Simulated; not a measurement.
Property card for YSi$_{2}$Pt$_{2}$

Method: DFT PBE, scalar-relativistic, plane waves, PAW.

Cutoff 420 eV; k points 8×8×4 on the computed 10-atom cell (Γ-centred); Gaussian smearing, width 0.10 eV; no spin polarisation.

The structure is relaxed at this level of theory with its symmetry kept. Whether it is the stable form of this composition wasn't checked.

```
Y Si Pt
1.0
     4.20329    0.00000    0.00000
     0.00000    4.20329    0.00000
     0.00000    0.00000    9.86392
Y Si Pt
2 4 4
Direct
  0.00000 0.50000 0.25436
  0.50000 0.00000 0.74564
  0.00000 0.00000 0.50000
  0.50000 0.50000 0.50000
  0.00000 0.50000 0.86631
  0.50000 0.00000 0.13369
  0.00000 0.00000 0.00000
  0.50000 0.50000 0.00000
  0.00000 0.50000 0.62367
  0.50000 0.00000 0.37633
```

| Property | Result |
| --- | --- |
| Space group | P4/nmm (No. 129) |
| Volume per atom | 17.43 Å³ |
| Formation energy from the elements' standard states (uncorrected) | -1.094 eV/atom |
| Kohn–Sham band gap | none (metal) |
| Density of states at the Fermi level | 5.18 states/eV per cell |
| Löwdin character within 0.5 eV of the Fermi level | Pt 5d 31 %, Y 4d 29 %, Si 3p 27 %, unprojected 6 % |
| Bader charges (e) | Y (2 in the cell) 1.72, Si (2 in the cell) 0.91, Si (2 in the cell) 0.75, Pt (2 in the cell) -1.25, Pt (2 in the cell) -2.14 |

Spin-orbit coupling is left out, which matters for the bands of heavy elements.

Cost: 1 run of about 5 core-minutes, on Intel Xeon Platinum 8259CL (Skylake/Cascade Lake) (shared hosts).